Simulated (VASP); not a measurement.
The system is Mo2C.

```
Mo C
1.0
     4.73500    0.00000    0.00000
     0.00000    6.02500    0.00000
     0.00000    0.00000    5.21000
Mo C
8 4
Cartesian
  1.1601 0.7531 0.4324
  1.2074 2.2594 3.0374
  3.5276 2.2594 4.7776
  3.5749 0.7531 2.1726
  3.5749 5.2719 4.7776
  3.5276 3.7656 2.1726
  1.2074 3.7656 0.4324
  1.1601 5.2719 3.0374
  0.0000 2.2594 1.3025
  2.3675 0.7531 3.9075
  0.0000 3.7656 3.9075
  2.3675 5.2719 1.3025
```

| Quantity | Value |
| --- | --- |
| Program | VASP 6.6.1 |
| Task | relaxation of cell and atoms |
| Functional | r2SCAN |
| Potentials or basis | VASP PAW PBE potentials, release 64 (Mo_sv, C) |
| Cutoff | 600 eV |
| k mesh | 8 × 6 × 8 |
| Occupations | methfessel-paxton, width 0.1 eV |
| Spin | no spin polarisation |

At the start: pressure 1.5 GPa; volume 12.39 Å³/atom.

How do energy, volume and symmetry change on relaxing?

Over 12 steps the energy falls by 5.9 meV/atom and the volume is 12.45 Å³/atom (+0.5 %); space group Pbcn (No. 60, to 0.05 Å).

Step by step:
| step | energy change (eV) | largest force (eV/Å) | pressure (GPa) | volume (Å³) |
| --- | --- | --- | --- | --- |
| 1 | 0.0000 | 0.5558 | 1.53 | 148.63 |
| 2 | -0.0262 | 0.3353 | -3.31 | 151.19 |
| 3 | -0.0572 | 0.1468 | -1.41 | 150.09 |
| 4 | -0.0547 | 0.2002 | 2.56 | 148.28 |
| 5 | -0.0637 | 0.1317 | 0.40 | 149.25 |
| 6 | -0.0689 | 0.0539 | 0.18 | 149.32 |
| 7 | -0.0696 | 0.0310 | 0.06 | 149.36 |
| 8 | -0.0703 | 0.0164 | -0.18 | 149.45 |
| 9 | -0.0703 | 0.0155 | -0.20 | 149.46 |
| 10 | -0.0703 | 0.0123 | 0.34 | 149.19 |
| 11 | -0.0704 | 0.0130 | 0.05 | 149.33 |
| 12 | -0.0705 | 0.0049 | 0.02 | 149.34 |

Final structure:
```cif
data_structure
_symmetry_space_group_name_H-M 'P 1'
_symmetry_Int_Tables_number 1
_cell_length_a 4.7273
_cell_length_b 6.0562
_cell_length_c 5.2164
_cell_angle_alpha 90.000
_cell_angle_beta 90.000
_cell_angle_gamma 90.000
_cell_volume 149.34
loop_
_atom_site_label
_atom_site_type_symbol
_atom_site_fract_x
_atom_site_fract_y
_atom_site_fract_z
_atom_site_occupancy
Mo1 Mo 0.24536 0.12218 0.07930 1
Mo2 Mo 0.25464 0.37782 0.57930 1
Mo3 Mo 0.74536 0.37782 0.92070 1
Mo4 Mo 0.75464 0.12218 0.42070 1
Mo5 Mo 0.75464 0.87782 0.92070 1
Mo6 Mo 0.74536 0.62218 0.42070 1
Mo7 Mo 0.25464 0.62218 0.07930 1
Mo8 Mo 0.24536 0.87782 0.57930 1
C1 C 0.00000 0.37789 0.25000 1
C2 C 0.50000 0.12211 0.75000 1
C3 C 0.00000 0.62211 0.75000 1
C4 C 0.50000 0.87789 0.25000 1
```

Caveat: the PAW data sets were made with another functional, which shifts forces and pressure a little.

Timing: the r2SCAN cell relaxation behind this (12 atoms in its input) needed 2.5 h of wall time on 4 MPI ranks of AMD EPYC 7R13 (Zen 3). Launch command: `mpirun -np 4 vasp_std > vasp.out`. The host was shared with other jobs.
